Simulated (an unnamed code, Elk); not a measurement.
# EuN: near-edge spectrum at the N K edge

```
Eu N
1.0
     0.00000    2.50700    2.50700
     2.50700    0.00000    2.50700
     2.50700    2.50700    0.00000
Eu N
1 1
Direct
  0.00000 0.00000 0.00000
  0.50000 0.50000 0.50000
```

Atoms are numbered in the order listed.

The cell is COD entry 9008631, as deposited and not checked against the literature; nothing was relaxed.

Where the f shell is localised, expect the real compound to differ from this run without U.

Runs of this kind can end on a higher state of the open shell or of the magnetic order, so this needn't be the ground state of the method.

Spin–orbit coupling is left out, though it moves levels of the heavy atoms by tenths of an eV or more.

All numbers below come from DFT, PBE, all-electron APW+lo, Dirac cores, scalar-relativistic bands in Elk 11.2.3 with local patches.

Numerical set-up: a Γ-centred 11×11×11 k mesh, Fermi–Dirac smearing of 0.272 eV, R·Kmax = 8 on the mean sphere radius, lmax = 10, spin-polarised from start moments Eu1 up, ending with a cell moment of 6.07 μB; the unnamed code's LAPW agrees with Elk's plain run of this crystal in finding no gap and within 0.2 μB a magnetic atom in the moment (where the two part, Elk's levels and gaps are left out).

The N 1s shell is put among the bands by a local orbital, and Im ε is summed over dipole transitions between independent particles: no core hole and no many-body shifts, Lorentzian width 0.27 eV, then smoothed by a Gaussian of σ = 0.45 eV. The mean is that of the xx, yy and zz components. Energies count from the threshold (the core level to the lowest empty state), 375 eV on the Kohn–Sham scale; measured edges lie higher. Heights depend on the basis, and the smearing of the occupations adds weight just under the threshold. Peak positions grow less certain, by 1 to 2 eV, past some 12 eV over an onset, and fine ripples come from the finite k mesh.

(1) Where do the distinct peaks (prominence of 5 units or more within the range shown) of the orientation-averaged spectrum lie (height, with the largest as 100)?

(2) Tabulate the spectrum, scaled to 100 at the maximum of the mean.

## Answers

(1) 0.3 eV (31), 6.3 eV (90), 10.7 eV (100).

(2) 
```csv
E − threshold (eV),mean
-1.5,7
-0.9,15
-0.2,27
0.4,31
1.0,24
1.7,20
2.3,24
3.0,30
3.6,38
4.2,50
4.9,64
5.5,80
6.1,90
6.8,87
7.4,77
8.0,67
8.7,64
9.3,70
9.9,85
10.6,99
11.2,94
11.8,77
12.5,67
13.1,61
13.7,48
14.4,36
15.0,29
15.7,28
16.3,32
16.9,32
17.6,25
```

Wall times with 2 atoms in the input: unnamed code, 74 s on one thread of Arm Neoverse V2. The unnamed code was a development build.
